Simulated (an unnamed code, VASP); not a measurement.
One calculation of NiO2, two programs

```
Ni O
1.0
     1.42058    0.82017    7.06607
    -1.42058    0.82017    7.06607
     0.00000   -1.64034    7.06607
Ni O
1 2
Direct
  0.00000 0.00000 0.00000
  0.37879 0.37879 0.37879
  0.62121 0.62121 0.62121
```

Change from the starting cell: volume scaled by 1.04.

Alike in both runs: task single point; functional PBE; k mesh 11 × 11 × 11; occupations fermi-dirac, width 0.05 eV; collinear spin, ferromagnetic start.

|  | VASP | unnamed code |
| --- | --- | --- |
| version | VASP 6.6.1 | unnamed code |
| potentials or method | VASP PAW PBE potentials, release 64 (Ni, O) | unnamed-code PAW |
| plane-wave cutoff (eV) | 520 | 420 |
| valence electrons in the cell | 22 | 30 |

The unnamed code gave:

- gap on the k mesh at the Fermi level (eV): 1.25
- least direct gap on the mesh (eV): 1.50
- pressure (GPa): -3.6
- largest component of the traceless stress (GPa): 0.34
- rms of the force components (eV/Å): 0.246
- net moment per atom (μB): 0.00

Problem. Which values does VASP return?

Solution. gap on the k mesh at the Fermi level (eV): 1.23; least direct gap on the mesh (eV): 1.48; pressure (GPa): -3.2; largest component of the traceless stress (GPa): 0.16; rms of the force components (eV/Å): 0.215; net moment per atom (μB): 0.00.

Atom by atom the forces differ by 0.031 eV/Å (rms over components). The functional is the same, so the differences come from potentials, cutoffs and numerics. The two sets of potentials don't hold the same shells in valence.

Caveats: an odd mesh through Γ misses points on the zone boundary, where band edges often lie (VASP); odd divisions of the mesh miss points on the zone boundary, where band edges often lie, so the gap on the mesh can be too wide (unnamed code); the pressure holds a Pulay correction of +0.6 GPa for the finite cutoff (unnamed code); the starting moments weren't kept (unnamed code).

How long it took:

|  | VASP | unnamed code |
| --- | --- | --- |
| wall time | not given | 16 s |
| run on | 1 core | 1 thread |
| processor | Intel Xeon 6975P-C (Granite Rapids) | Intel Xeon at 2.3 GHz |
| launch command | `mpirun -np 1 vasp_std > vasp.out` | `dft run input.yaml --threads 1 --pin off --max-ram 3584MiB --backend cpu --events-out ev --progress --plain --runs-dir out` |

Each time is that of a single run on a host shared with other jobs, which can slow it. A run may also have computed things that aren't shown. The unnamed code was a development build.
